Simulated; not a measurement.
TiAu:

```
CELL_PARAMETERS angstrom
4.61507 0.00000 0.00000
0.00000 2.95519 0.00000
0.00000 0.00000 4.94751
ATOMIC_POSITIONS crystal
Au 0.75000 0.50000 0.67589
Au 0.25000 0.50000 0.32411
Ti 0.75000 0.00000 0.17981
Ti 0.25000 0.00000 0.82019
```

The cell is a database's computed one.

| Property | Result |
| --- | --- |
| Program | unnamed code |
| Task | relaxation of cell and atoms |
| Functional | r2SCAN |
| Dispersion | D4 |
| Potentials or basis | built-in PAW |
| Cutoff | 500 eV (not typed: the program's choice for these potentials) |
| k mesh | 6 × 9 × 6 |
| Occupations | fermi-dirac, width 0.05 eV |
| Spin | no spin polarisation |

At the start: volume 16.87 Å³/atom.

Task: Where does the relaxation end?

Result: It ends after 5 steps and the volume is 16.50 Å³/atom (-2.2 %); space group Pmma (No. 51, to 0.05 Å).

Step by step:
```csv
step,energy change (eV),largest force (eV/Å),volume (Å³)
1,0.0000,0.3642,67.48
2,-0.0563,0.0686,66.27
3,-0.0581,0.0100,65.91
4,-0.0582,0.0033,66.01
5,-0.0574,0.0032,66.01
```

Final structure:
```yaml
crystal:
  lattice:
    - [4.65735, 0.00000, 0.00000]
    - [0.00000, 2.88056, 0.00000]
    - [0.00000, 0.00000, 4.92034]
  atoms:
    - { symbol: Au, position: [0.75000, 0.50000, 0.68348] }
    - { symbol: Au, position: [0.25000, 0.50000, 0.31652] }
    - { symbol: Ti, position: [0.75000, 0.00000, 0.19105] }
    - { symbol: Ti, position: [0.25000, 0.00000, 0.80895] }
```

Caveat: the plane-wave basis is chosen anew once the cell has moved, so the energies of steps on either side of that aren't comparable; pairwise dispersion overbinds metals, which lowers pressure and volume; the PAW data sets come from PBE, with cores solved anew for the run's functional, which leaves a small shift of forces and pressure.

Run time: the r2SCAN+D4 cell relaxation behind this (4 atoms in its input) needed 83 s of wall time on 2 threads of Arm Neoverse V2, with a peak memory of 0.65 GiB. Launch command: `dft run input.yaml --threads 2 --pin off --max-ram 5632MiB --backend cpu --events-out ev --progress --plain --runs-dir out`. The host was shared, so the time is rough. The program was a development build.
